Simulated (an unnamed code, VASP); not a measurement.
# GeI2: VASP beside the unnamed code

```
CELL_PARAMETERS angstrom
4.13000 0.00000 0.00000
-2.06500 3.57668 0.00000
0.00000 0.00000 6.79000
ATOMIC_POSITIONS crystal
Ge 0.00000 0.00000 0.00000
I 0.33333 0.66667 0.25000
I 0.66667 0.33333 0.75000
```

Alike in both runs: task single point; functional PBE; k mesh 6 × 6 × 2; no spin polarisation.

|  | VASP | unnamed code |
| --- | --- | --- |
| version | VASP 6.6.1 | unnamed code |
| potentials or method | VASP PAW PBE potentials, release 64 (Ge_d, I) | scalar-relativistic, plane waves, PAW |
| plane-wave cutoff (eV) | 520 | 420 |
| occupations | fermi-dirac, width 0.00861733 eV | fermi-dirac |
| valence electrons in the cell | 28 | 48 |

VASP gave:

- gap on the k mesh at the Fermi level (eV): 1.93
- least direct gap on the mesh (eV): 1.93
- pressure (GPa): 4.1
- largest component of the traceless stress (GPa): 0.07
- rms of the force components (eV/Å): 0.223

Q: Which values does the unnamed code return?

A: gap on the k mesh at the Fermi level (eV): 1.93; least direct gap on the mesh (eV): 1.93; pressure (GPa): 4.1; largest component of the traceless stress (GPa): 0.08; rms of the force components (eV/Å): 0.221.

Atom by atom the forces differ by 0.002 eV/Å (rms over components). The two sets of potentials don't hold the same shells in valence.

Caveats: the k mesh is coarse (spacing up to 0.46 Å⁻¹), so the values aren't converged; spin-orbit coupling is left out, which moves the levels of the heavy elements; the cell's inner coordinates are idealised or old, which leaves forces on the atoms; this functional lacks dispersion, which binds the layers, so the pressure and a relaxed spacing across them are unreliable. A k mesh can miss the band edges.

Run times:

|  | VASP | unnamed code |
| --- | --- | --- |
| wall time | not given | 1.9 s |
| run on | 1 core | 1 thread |
| processor | AMD EPYC 9R45 (Zen 5) | not recorded |
| launch command | `mpirun -np 1 vasp_std > vasp.out` | `dft run input.yaml --threads 1 --pin off --max-ram 1331MiB --backend cpu --events-out ev --progress --plain --runs-dir out` |

Each time is that of a single run on a shared host, so it is rough. A time includes anything else that the run computed. The unnamed code was a development build.
